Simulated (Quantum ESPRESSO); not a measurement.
## BeB2 under changes of volume

One of the cells (7.129 Å³/atom); the others are scaled copies at fixed shape and fractional positions:

```
B Be
1.0
     2.92969    0.00000    0.00000
    -1.46485    2.53719    0.00000
     0.00000    0.00000    2.87733
B Be
2 1
Direct
  0.66667 0.33333 0.50000
  0.33333 0.66667 0.50000
  0.00000 0.00000 0.00000
```

The cell comes from a database or a generator and needn't be the stable form of this composition.

* Program: Quantum ESPRESSO 7.5
* Functional: PBE
* Potentials or basis: SSSP 1.3 efficiency PBE
* Cutoff: 748 eV
* Density cutoff: 5987 eV
* k mesh: 10 × 10 × 9
* Occupations: fermi-dirac, width 0.05 eV
* Spin: no spin polarisation

```csv
volume (Å³/atom),energy over the lowest point (meV/atom),pressure (GPa)
6.701,?,?
6.844,6.86,8.2
6.987,1.47,3.6
7.129,0.00,-0.6
7.272,2.10,-4.4
7.414,7.48,-7.9
7.557,15.87,-11.1
```

Task: What does the run at 6.701 Å³/atom give?

Result: Energy over the lowest point 16.50 meV/atom; pressure 13.2 GPa.

Worked out: A Birch-Murnaghan fit of order 3 (a polynomial in V^(-2/3)) to the other rows has its minimum at 7.11 Å³/atom with B0 = V·E''(V) = 202 GPa and B' = 3.4 at fixed shape and positions, which overstates the stiffness. It gives 16.56 meV/atom at 6.701 Å³/atom, against the run's 16.50, and -dE/dV = 13.4 GPa, against 13.2.

Energies are extrapolated to zero smearing.

Run times: 7 timed runs behind this (PBE single point; inputs of 3 atoms) needed 9.3 to 13 s of wall time each (median 12 s), on one thread of Arm Neoverse V1. Launch command: `OMP_NUM_THREADS=1 pw.x -in pw.in > pw.out`. The hosts were shared, so the times are rough.
